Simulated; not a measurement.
The system is TaRu.

```
CELL_PARAMETERS angstrom
3.05300 0.00000 0.00000
0.00000 3.05300 0.00000
0.00000 0.00000 3.38900
ATOMIC_POSITIONS crystal
Ta 0.50000 0.50000 0.50000
Ru 0.00000 0.00000 0.00000
```

| Property | Result |
| --- | --- |
| Program | unnamed code |
| Task | relaxation of cell and atoms |
| Functional | HF |
| Potentials or basis | built-in PAW |
| Cutoff | 420 eV (not typed: the program's choice for these potentials) |
| k mesh | 5 × 5 × 4 |
| Occupations | fermi-dirac, width 0.05 eV |
| Spin | no spin polarisation |

At the start: volume 15.79 Å³/atom.

Q: Where does the relaxation end?

A: It ends after 5 steps and the volume is 16.30 Å³/atom (+3.2 %); space group P4/mmm (No. 123, to 0.05 Å).

Step by step:
| step | energy change (eV) | largest force (eV/Å) | volume (Å³) |
| --- | --- | --- | --- |
| 1 | 0.0000 | 0.0000 | 31.59 |
| 2 | -0.0351 | 0.0000 | 32.64 |
| 3 | -0.0355 | 0.0000 | 32.61 |
| 4 | -0.0356 | 0.0000 | 32.61 |
| 5 | -0.0367 | 0.0000 | 32.61 |

Final structure:
```
CELL_PARAMETERS angstrom
3.06968 0.00000 0.00000
0.00000 3.06968 0.00000
0.00000 0.00000 3.46029
ATOMIC_POSITIONS crystal
Ta 0.50000 0.50000 0.50000
Ru 0.00000 0.00000 0.00000
```

Caveat: the k mesh is coarse (spacing up to 0.46 Å⁻¹), so the values aren't converged, least of all with exact exchange; the plane-wave basis is chosen anew once the cell has moved, so the energies of steps on either side of that aren't comparable; the PAW data sets come from PBE, with cores solved anew for the run's functional, which leaves a small shift of forces and pressure.

Time and hardware: the HF cell relaxation behind this (2 atoms in its input) needed 96 s of wall time on one NVIDIA H100 GPU, with 2 threads of AMD EPYC 7R13 (Zen 3). The host was shared with other jobs. The program was a development build.
